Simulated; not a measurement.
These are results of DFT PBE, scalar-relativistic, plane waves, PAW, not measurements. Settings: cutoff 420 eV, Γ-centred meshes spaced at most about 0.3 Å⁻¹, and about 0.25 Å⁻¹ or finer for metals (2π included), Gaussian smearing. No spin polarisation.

These are static total energies at zero pressure.

**Question.** Order these relaxed structures of WCl2 by energy, lowest first, with the energy over the lowest of them.
A.

```
CELL_PARAMETERS angstrom
5.77295 0.00000 0.00000
1.75498 6.14446 0.00000
0.54814 0.19443 8.12136
ATOMIC_POSITIONS crystal
W 0.28734 0.70794 0.04199
W 0.28173 0.14744 0.04787
W 0.71827 0.85256 0.95213
W 0.71266 0.29206 0.95801
Cl 0.81040 0.55757 0.75190
Cl 0.81917 0.06374 0.72004
Cl 0.18083 0.93626 0.27996
Cl 0.18960 0.44243 0.24810
Cl 0.68591 0.57237 0.16036
Cl 0.66951 0.06704 0.19378
Cl 0.33049 0.93296 0.80622
Cl 0.31409 0.42763 0.83964
```

B.

```
CELL_PARAMETERS angstrom
-1.47055 1.51352 7.86583
1.47055 -1.51352 7.86583
1.47055 1.51352 -7.86583
ATOMIC_POSITIONS crystal
W 0.00000 0.00000 0.00000
Cl 0.61914 0.11914 0.50000
Cl 0.38086 0.88086 0.50000
```

**Answer.** A (0 meV/atom), B (138 meV/atom). Forms: A P-1; B Immm. Counting Cl atoms around W (those within 1.25 times the shortest such distance or 1.15 times the sum of covalent radii): A has W 5; B has W 4. Origin: A, invented, then shaken at random and relaxed again; B, invented. The lowest form computed isn't among them: it has space group Cmce (No. 64), 29.7 Å³/atom, is reached from a Materials Project cell and lies 0.44 eV/atom below the best shown.

No dispersion correction is applied, so the spacing and binding between layers, chains or molecules are poorly described (P-1, Immm), and this can change margins and order among such cells. Spin–orbit coupling, which can matter for W, is left out. Cells relaxed within their symmetry can be saddle points. Some structure types and database cells were kept out of the candidates from the start, so a known form may be missing.
